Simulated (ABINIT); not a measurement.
# InTe (Fm-3m) in ABINIT: notebook, part 2 of 2

ABINIT 10.8.3 (patched build).

## 4. Band structure, RPBE

File run.abi:

```
# Datasets: ground state, then fixed potential
ndtset 2

# Pseudopotentials
pp_dirpath "./"
pseudos "Te.GGA_PBE-JTH.xml, In.GGA_PBE-JTH.xml"

# Structure
acell 3*1.0 Angstrom
rprim
     0.0000000000     3.0800000000     3.0800000000
     3.0800000000     0.0000000000     3.0800000000
     3.0800000000     3.0800000000     0.0000000000
ntypat 2
znucl 52 49
natom 2
typat 1 2
xcart
     5.8203564638     5.8203564638     5.8203564638
     0.0000000000     0.0000000000     0.0000000000

# Plane-wave basis
ecut 17.0
pawecutdg 34.0

# Exchange and correlation
ixc 15

# Bands and occupations
occopt 3
tsmear 0.00183747

# SCF cycle
nstep 100

# Output
iomode 3
prtwf 0
prteig 0
prtebands 0
enunit 1
prtden1 1
prtvha1 1
prtvclmb1 1
prtpot1 1

# Dataset 1
kptopt1 1
ngkpt1 8 8 8
nshiftk1 1
shiftk1 0.0 0.0 0.0
nband1 14
tolvrs1 1.0e-9

# Dataset 2: bands along G-X-W-K-G-L-U-W-L-K
iscf2 -2
getden2 1
nband2 18
nbdbuf2 2
tolwfr2 1.0e-12
kptopt2 -9
ndivsm2 5
prteig2 1
prtvol2 -3
kptbounds2
     0.0000000000     0.0000000000     0.0000000000
     0.5000000000     0.0000000000     0.5000000000
     0.5000000000     0.2500000000     0.7500000000
     0.3750000000     0.3750000000     0.7500000000
     0.0000000000     0.0000000000     0.0000000000
     0.5000000000     0.5000000000     0.5000000000
     0.6250000000     0.2500000000     0.6250000000
     0.5000000000     0.2500000000     0.7500000000
     0.5000000000     0.5000000000     0.5000000000
     0.3750000000     0.3750000000     0.7500000000
```

Potentials or basis: JTH PAW PBE v2.0.

Command:

```bash
abinit run.abi > log 2>&1
```

run.abo:

```text
.Version 10.8.3 of ABINIT
 DATASET    1 : space group Fm -3 m (#225); Bravais cF (face-center cubic)
================================================================================
 Values of the parameters that define the memory need for DATASET  1.
     intxc =       0    ionmov =       0      iscf =      17    lmnmax =      18
     lnmax =       6     mgfft =      32  mpssoang =       3    mqgrid =    3001
     natom =       2  nloc_mem =       2    nspden =       1   nspinor =       1
    nsppol =       1      nsym =      48    n1xccc =       1    ntypat =       2
    occopt =       3   xclevel =       2
       mpw =        1334          nfft =       32768          nkpt =          29
 PAW method is used; the additional fine FFT grid is defined by:
   mgfftf=        45    nfftf =     91125
================================================================================
================================================================================

 DATASET    2 : space group Fm -3 m (#225); Bravais cF (face-center cubic)
================================================================================
 Values of the parameters that define the memory need for DATASET  2.
     intxc =       0    ionmov =       0      iscf =      -2    lmnmax =      18
     lnmax =       6     mgfft =      32  mpssoang =       3    mqgrid =    3001
     natom =       2  nloc_mem =       2    nspden =       1   nspinor =       1
    nsppol =       1      nsym =      48    n1xccc =       1    ntypat =       2
    occopt =       3   xclevel =       2
       mpw =        1345          nfft =       32768          nkpt =          87
 PAW method is used; the additional fine FFT grid is defined by:
   mgfftf=        45    nfftf =     91125
[... 980 lines left out ...]
   7.25409    7.53345
 kpt#   5, nband= 18, wtk=  1.00000, kpt=  0.1429  0.0000  0.1429 (reduced coord)
[... 317 lines left out ...]
  -3.42802   -1.75254    2.50782    2.57060    4.78492    5.46765    7.99370    8.01804
  11.22057   12.34116
 kpt#  85, nband= 18, wtk=  1.00000, kpt=  0.4028  0.4028  0.6944 (reduced coord)
 -15.99799  -15.89208  -15.86155  -15.83899  -15.82935  -12.12955   -7.26224   -5.42239
  -3.60216   -2.04732    2.85414    2.98150    4.88219    5.42284    8.04073    8.35269
  11.31436   12.70623
 kpt#  86, nband= 18, wtk=  1.00000, kpt=  0.3889  0.3889  0.7222 (reduced coord)
 -16.01179  -15.88804  -15.86431  -15.83602  -15.82771  -12.06141   -7.03914   -5.75239
  -3.75387   -2.30861    3.00371    3.36632    4.85314    5.55174    8.16299    8.81912
  11.32975   12.81595
 kpt#  87, nband= 18, wtk=  1.00000, kpt=  0.3750  0.3750  0.7500 (reduced coord)
 -16.02237  -15.88437  -15.86728  -15.83321  -15.82621  -12.01955   -6.84405   -5.94445
  -3.87929   -2.53865    2.95288    3.70706    4.86124    5.74289    8.39739    9.18429
  11.49409   12.54984

== END DATASET(S) ==============================================================
================================================================================

 -outvars: echo values of variables after computation  --------
            acell      1.8897261259E+00  1.8897261259E+00  1.8897261259E+00 Bohr
           etotal1    -6.6294060673E+01
            fcart1    -0.0000000000E+00 -0.0000000000E+00 -0.0000000000E+00
                      -0.0000000000E+00 -0.0000000000E+00 -0.0000000000E+00
            rprim      0.0000000000E+00  3.0800000000E+00  3.0800000000E+00
                       3.0800000000E+00  0.0000000000E+00  3.0800000000E+00
                       3.0800000000E+00  3.0800000000E+00  0.0000000000E+00
           strten1    -1.3139411894E-04 -1.3139411894E-04 -1.3139411894E-04
                       0.0000000000E+00  0.0000000000E+00  0.0000000000E+00
           xangst      3.0799999979E+00  3.0799999979E+00  3.0799999979E+00
                      -2.1145765139E-09 -2.1145765139E-09 -2.1145765139E-09
             xred      4.9999999966E-01  4.9999999966E-01  4.9999999966E-01
                      -3.4327540810E-10 -3.4327540810E-10 -3.4327540810E-10
 Calculation completed.
```

What came out:

```
Free energy                                           : -1803.9533 eV
Band gap on the k mesh                                : none (metal or under the smearing width)
Valence electrons inside the program's atomic spheres : Te 3.11; In 11.09
```

Levels at the corners of the path, in eV from the Fermi level:
| point | band 7 | band 8 | band 9 | band 10 | band 11 | band 12 | band 13 | band 14 |
| --- | --- | --- | --- | --- | --- | --- | --- | --- |
| Γ | -2.27 | -1.77 | -1.77 | -1.77 | 5.41 | 5.41 | 5.41 | 5.50 |
| X | -5.38 | -4.11 | -3.40 | -3.40 | 2.69 | 6.95 | 6.95 | 8.04 |
| W | -5.61 | -4.56 | -4.56 | 0.21 | 2.53 | 5.28 | 5.28 | 8.21 |
| K | -5.84 | -4.94 | -2.88 | -1.54 | 3.95 | 4.71 | 5.86 | 6.74 |
| Γ | -2.27 | -1.77 | -1.77 | -1.77 | 5.41 | 5.41 | 5.41 | 5.50 |
| L | -7.09 | -1.52 | -1.52 | 1.06 | 1.85 | 1.85 | 2.10 | 8.83 |
| U | -5.84 | -4.94 | -2.88 | -1.54 | 3.95 | 4.71 | 5.86 | 6.74 |
| W | -5.61 | -4.56 | -4.56 | 0.21 | 2.53 | 5.28 | 5.28 | 8.21 |
| L | -7.09 | -1.52 | -1.52 | 1.06 | 1.85 | 1.85 | 2.10 | 8.83 |
| K | -5.84 | -4.94 | -2.88 | -1.54 | 3.95 | 4.71 | 5.86 | 6.74 |

Caveat: spin-orbit coupling is left out, which moves the levels of the heavy elements.

## 5. Overview

```tsv
task	level	spin	gap on the mesh (eV)
band structure	BP86	SOC, no magnetisation	none
equation of state	SOGGA	off	-
band structure	RPBE	off	none
```

Alike in all rows: potentials or basis JTH PAW PBE v2.0; cell as given; k mesh 8 × 8 × 8; cutoff (eV) 463; smearing fermi-dirac 0.05 eV.

Caveats: pressures at fixed basis lie under the slope of the energies (some runs); spin-orbit coupling is left out, which moves the levels of the heavy elements (some runs).

Total energies depend on the potentials used, so only differences within one code and one set of settings carry meaning.
